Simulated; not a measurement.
BaGe2: computed properties

Computed with DFT PBE, scalar-relativistic, plane waves, PAW.

Settings: cutoff 420 eV, Γ-centred mesh 10×10×10 on the computed 6-atom cell, Gaussian smearing of 0.10 eV; no spin polarisation.

The structure is relaxed at this level of theory with its symmetry kept. Whether it is the stable form of this composition wasn't checked.

```
Ba Ge
1.0
    -2.40706    2.40706    7.43539
     2.40706   -2.40706    7.43539
     2.40706    2.40706   -7.43539
Ba Ge
2 4
Direct
  0.00000 0.00000 0.00000
  0.75000 0.25000 0.50000
  0.41654 0.41654 0.00000
  0.16654 0.66654 0.50000
  0.33346 0.83346 0.50000
  0.58346 0.58346 0.00000
```

| Item | Value |
| --- | --- |
| Space group | I4_1/amd (No. 141) |
| Volume per atom | 28.72 Å³ |
| Formation energy from the elements' standard states (uncorrected) | -0.525 eV/atom |
| Kohn–Sham band gap | none (metal) |
| Density of states at the Fermi level | 2.64 states/eV per cell |
| Löwdin character within 0.5 eV of the Fermi level | Ge 4p 72 %, Ge 4s 10 %, unprojected 17 % |
| Bulk modulus | 39 GPa |
| Its pressure derivative | 4.3 |
| Bader charges (e) | Ba (2 in the cell) 1.18, Ge (4 in the cell) -0.59 |

Spin-orbit coupling is left out, which matters for the bands of heavy elements.

Cost: 9 runs of about 15 core-minutes in all, on Intel Xeon 6975P-C (Granite Rapids) (shared hosts).